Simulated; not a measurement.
# Run record: phonons of ScBi (Fm-3m)

Method: PBEsol, all-electron LAPW, scalar-relativistic.

The cell is the relaxed one with its volume scaled by 1.03.

The structure is one entry of a database and needn't be the stable phase.

Command:

```sh
dft run input.yaml --threads 1 --pin off --max-ram 3072MiB --backend cpu --events-out ev --progress --plain --runs-dir out
```

input.yaml:

```yaml
crystal:
  lattice:
    - [0.0, 2.99931114641, 2.99931114641]
    - [2.99931114641, 0.0, 2.99931114641]
    - [2.99931114641, 2.99931114641, 0.0]
  atoms:
    - { symbol: Sc, position: [0.5, 0.5, 0.5] }
    - { symbol: Bi, position: [0.0, 0.0, 0.0] }
kpoints:
  mp_grid: { grid: [10, 10, 10] }
scf:
  occupations: { method: fermi_dirac, width: 0.1 }
hamiltonian:
  xc: pbesol
  pseudopotentials: { kind: all_electron, lapw: { basis_error: 0.001 } }
phonons:
  qmesh: [2, 2, 2]
  qpath:
    path:
      - [0.0, 0.0, 0.0]
      - [0.5, 0.0, 0.5]
      - [0.625, 0.25, 0.625]
      - [0.375, 0.375, 0.75]
      - [0.0, 0.0, 0.0]
      - [0.5, 0.5, 0.5]
      - [0.5, 0.25, 0.75]
      - [0.5, 0.0, 0.5]
    npoints: 6
  temperatures: { t_min: 0, t_max: 1000, t_step: 100 }
```

Output (shortened where marked):

```
Warning: RAYON_NUM_THREADS=1 ignored (pool sized by the plan → 1); use --threads N
LAPW: plane waves up to 7.616 Å⁻¹, error target 1.0e-3 eV per atom; small_component_spin mean_spin; Sc in spheres of 1.396 Å, 11 of its electrons in bands, Dirac shells []; Bi in spheres of 1.513 Å, 37 of its electrons in bands, ...
Engine: dft, aarch64-unknown-linux-gnu
Pseudopotentials: kind: all_electron
Pseudopotential: Sc, LAPW, valence charge 11, lapw/all_electron/scalar/gaussian/Sc, Koelling and Harmon's equation, gaussian nucleus
Pseudopotential: Bi, LAPW, valence charge 37, lapw/all_electron/scalar/gaussian/Bi, Koelling and Harmon's equation, gaussian nucleus
Functional definition: PBEsol
  exchange = pbesol_x
  correlation = pbesol_c
Crystal: 4 atoms, lattice volume = 107.926 Å³
Basis set: ecut = 220.99182283579407 eV, 799 PW (Γ), FFT grids on a1, a2, −a1+a2+a3, exchange–correlation at level 2
Bands: 58, of which v1, the nominal top of the filled ones, is band 48 counted from 1 (47 counted from 0)
Symmetry: 32 space group operations
k-points: 63 of 500
Non-local potential: Sc, projectors of the file, none
Non-local potential: Bi, projectors of the file, none
Initial density: superposition of atomic densities (chi_scale 0.1, normalization cell, long waves kept (reshape's long-wave potential 0.00 eV rms))
Initial wavefunctions: plane waves of lowest kinetic energy (no species holds an atomic orbital)
Functional: x = pbesol(κ = 0.804, μ = 0.12345679012345678), c = pbesol(β = 0.046)
iter 1 solved again at ethr=5.67e-4 eV; its pass at ethr=1.00e-1 eV (dr2=5.44e-1 eV) is discarded
SCF iter   1: F=—  HF=-1212648.277047 eV  |F-HF|=—  |Δ(HF+E_count)|=         —  Δρ=1.71e-2  dr2=5.45e-1  ethr=5.67e-4  ⟨swp⟩=2.2  Hψ=22868  notcnv=0
preconditioner: auto → Kerker (q_TF=auto, 2.676 Å⁻¹)  [metal: Δε(μ)=0.097 eV  Ē_g=6.686 eV  σ=0.100 eV  W_gap=0.24  n_scr=36 (ndim 8)  ℏωp=14.3 eV  f_vac=0.000  D(μ)=0.67/eV (n_scr^D=2)]
[... 91 lines left out ...]
SCF converged after 11 iterations
Free energy (F): -1212648.119204 eV
Harris-Foulkes:  -1212648.119204 eV  (|F-HF|=6.98e-10)
Internal energy: -1212648.093375 eV  (E = F + TS)
E sigma→0 (E₀):  -1212648.106289 eV
Entropy (-TS):   -0.025830 eV (-6.457 meV/atom)
Fermi energy:    13.349099 eV
--- Per-component energies (eV) ---
  E_band       = -5604.545329
  E_kinetic    = 1397471.889896
  E_xc         = -23379.395475
  E_electrostatic = -2586740.587796  (all electrons and nuclei)
  E_smearing   = -0.025830  (= −TS)
  E_closure    = 0.000000  (closes the sum)
  Σ components = -1212648.119204   (vs F -1212648.119204, Δ=0.00e0)
  Basis errors (estimates in eV, not in F): energy 2.8e-4 per atom: plane waves 2.4e-4 (1.4e-4 summed), levels above the bands 1.6e-16, relativity 1.0e-8, radial functions 3.6e-5, core shells 4.2e-7; eigenvalues (radial functions ...
--- Forces (eV/Å), atoms counted from 1 ---
  atom   1  Sc     0.00000000     0.00000000    -0.00000000
  atom   2  Bi    -0.00000000    -0.00000000    -0.00000000
  atom   3  Sc    -0.00000000     0.00000000     0.00000000
  atom   4  Bi    -0.00000000     0.00000000    -0.00000000
  max |Σ_I F_I| component: 4.68e-31 eV/Å
--- Phonons: 4 displaced members + 2 references (amplitude of the first 0.01 Å, Σ member SCF iterations 39) ---
  ASR residual: 1.775e-4 → 0.000e0 eV/Å²; symmetrization residual: 4.202e-4 eV/Å²
  largest component of a force at the reference: 2.0e-31 eV/Å
  ASR residual per site (eV/Å²): 6.50e-5 1.78e-4
  Γ frequencies (cm⁻¹): 0.00 0.00 0.00 184.55 184.55 184.55
--- Phonons (by wavevector): 3 wavevectors in 2 supercells ---
  supercell 1 (2 cells, vectors [1, 0, 0], [0, 1, -1], [0, 0, 2] in multiples of the cell's): 2 displaced members by 0.01 Å; free energy -1212648.119204 eV; taken off its force constants: by the sum rule 2.2e-4, by the ...
  symmetry images taken by strict's conditions (phonons.symmetry_images: auto; settled by no image being taken that strict refuses)
  supercell 2 (2 cells, vectors [1, 0, 0], [0, 1, 0], [0, 0, 2] in multiples of the cell's): 2 displaced members by 0.01 Å; free energy -1212648.119204 eV; taken off its force constants: by the sum rule 1.8e-4, by the ...
  symmetry images taken by strict's conditions (phonons.symmetry_images: auto; settled by no image being taken that strict refuses)
  q = [0.0000, 0.0000, 0.0000] (star 1, supercell 1; hermiticity 3.08e-50, symmetrization 6.18e-5): -0.00 -0.00 -0.00 184.55 184.55 184.55
  q = [0.0000, 0.0000, -0.5000] (star 4, supercell 2; hermiticity 1.03e-16, symmetrization 8.06e-16): 85.72 85.72 101.10 149.01 149.01 213.24
  q = [0.0000, -0.5000, -0.5000] (star 3, supercell 1; hermiticity 1.88e-16, symmetrization 3.20e-16): 46.61 49.04 49.04 179.04 179.04 181.47
  joined force constants: q→R imaginary residual 4.26e-17
  density of states and harmonic sums: on the 18×18×18 q-mesh, interpolated from the force constants of a 2×2×2 supercell (no non-analytic term)
  largest difference from the sums on the solved wave vectors: F 8.48e-2 eV, S 1.17e-4 and C_V 3.23e-5 eV/K
```

The calculation finished and met its thresholds.

**Harmonic thermodynamics**

Harmonic phonons of a crystal by Kohn-Sham DFT at the given cell, standard atomic masses, acoustic sum rule imposed; negative wavenumbers are unstable modes; sums over wave vectors interpolated from the q mesh.

* Zero point energy: 22.76 meV/atom

```
temperature (K)  phonon heat capacity (k_B/atom)  phonon entropy (k_B/atom)  phonon free energy (meV/atom)
            100                            2.279                      2.099                          15.18
            200                            2.781                      3.881                         -11.23
            300                            2.898                      5.035                         -49.95
            400                            2.942                      5.876                         -97.12
            500                            2.963                      6.535                         -150.7
            600                            2.974                      7.076                         -209.4
            700                            2.981                      7.535                         -272.4
            800                            2.985                      7.933                         -339.1
            900                            2.988                      8.285                           -409
           1000                             2.99                        8.6                         -481.8
```

**Zone-centre phonons**

Optical zone-centre levels upwards with Mulliken labels, activity, and the element with most of the kinetic energy.

```
Point group : m-3m
```

```tsv
number	phonon wavenumber (cm⁻¹)	label	infrared	raman	lead element
1	184.6	T1u	yes	no	Sc
```

### Phonons on the q mesh

One row a degenerate set, branches counted upwards.

| Property | Result |
| --- | --- |
| Unstable phonons | no |

| point | q a (r.l.u.) | q b (r.l.u.) | q c (r.l.u.) | branch | phonon wavenumber (cm⁻¹) | degeneracy |
| --- | --- | --- | --- | --- | --- | --- |
| Gamma | 0 | 0 | 0 | 4 | 184.6 | 3 |
| L | 0.5 | 0 | 0 | 1 | 85.7 | 2 |
| L | 0.5 | 0 | 0 | 3 | 101.1 | 1 |
| L | 0.5 | 0 | 0 | 4 | 149 | 2 |
| L | 0.5 | 0 | 0 | 6 | 213.2 | 1 |
| X | 0.5 | 0.5 | 0 | 1 | 46.6 | 1 |
| X | 0.5 | 0.5 | 0 | 2 | 49 | 2 |
| X | 0.5 | 0.5 | 0 | 4 | 179 | 2 |
| X | 0.5 | 0.5 | 0 | 6 | 181.5 | 1 |

Limits of these numbers: responses of metals move with mesh and smearing; no spin-orbit coupling on heavy atoms; cell scaled away from its relaxed volume; coarse q mesh; activity by symmetry alone, a metal screens infrared modes.

It took 24 min on 1 thread of Arm Neoverse V2 (shared host), peak memory 1.2 GiB.
